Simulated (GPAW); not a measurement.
Set up this calculation in GPAW 26.7.0, as an ASE script.

```
Task                : single point
Functional          : PBE
Potentials or basis : GPAW PAW data sets (gpaw-data 1.2.1)
Cutoff              : 800 eV
Basis               : pw
k mesh              : 8 × 8 × 8
Occupations         : gaussian, width 0.02 eV
Spin                : no spin polarisation
Maxiter             : 150
```

The structure of BiO lies in BiO.xyz:

```xyz
2
Lattice="3.8835201400 0.0000000000 0.0000000000 1.8237423931 3.4286575159 0.0000000000 1.8237423931 1.0956194895 3.2488937033" Properties=species:S:1:pos:R:3 pbc="T T T"
Bi     0.0547654678      0.0329005424      0.0236259550
O      2.0162608869      1.2112756341      0.8698198134
```

The cell comes from a database or a generator and needn't be the stable form of this composition.

The cell isn't the ideal one: the cell as VASP's run set it.

These files were run (other wordings do the same):

run.py

```python
from ase.dft.bandgap import bandgap
from ase.io import read, write
from ase.units import GPa
from gpaw import GPAW, PW

atoms = read('BiO.xyz')

calc = GPAW(mode=PW(800),
            xc='PBE',
            kpts={'size': (8, 8, 8), 'gamma': True},
            occupations={'name': 'methfessel-paxton', 'order': 0, 'width': 0.02},
            nbands=20,
            convergence={'density': 1e-05, 'energy': 1e-05},
            maxiter=150,
            txt='gpaw.txt')
atoms.calc = calc
energy = atoms.get_potential_energy()
forces = atoms.get_forces()
stress = atoms.get_stress()
calc.write('gs.gpw')
write('result.traj', atoms)
print(f'Energy: {energy:.6f} eV')
print('Forces (eV/A):')
print(forces.round(4))
print('Stress (GPa):', (stress / GPa).round(3))
print('Fermi level:', round(calc.get_fermi_level(), 4), 'eV')
print(f'Gap: {bandgap(calc)[0]:.4f} eV, direct: {bandgap(calc, direct=True)[0]:.4f} eV')
```

Potentials or basis: GPAW PAW data sets (gpaw-data 1.2.1), pw.

Run with:

```console
$ OMP_NUM_THREADS=1 python run.py
```

It gave:

- Pressure: 0.2 GPa
- Largest force: 0.012 eV/Å
- Band gap on the k mesh: none (metal or under the smearing width)

Caveat: spin-orbit coupling is left out, which moves the levels of the heavy elements; an odd number of electrons without spin polarisation forces a metal; a magnetic or distorted state may lie lower.

Run time: 58 s on 1 thread of Arm Neoverse V1, on a shared host, peak memory 0.22 GiB.
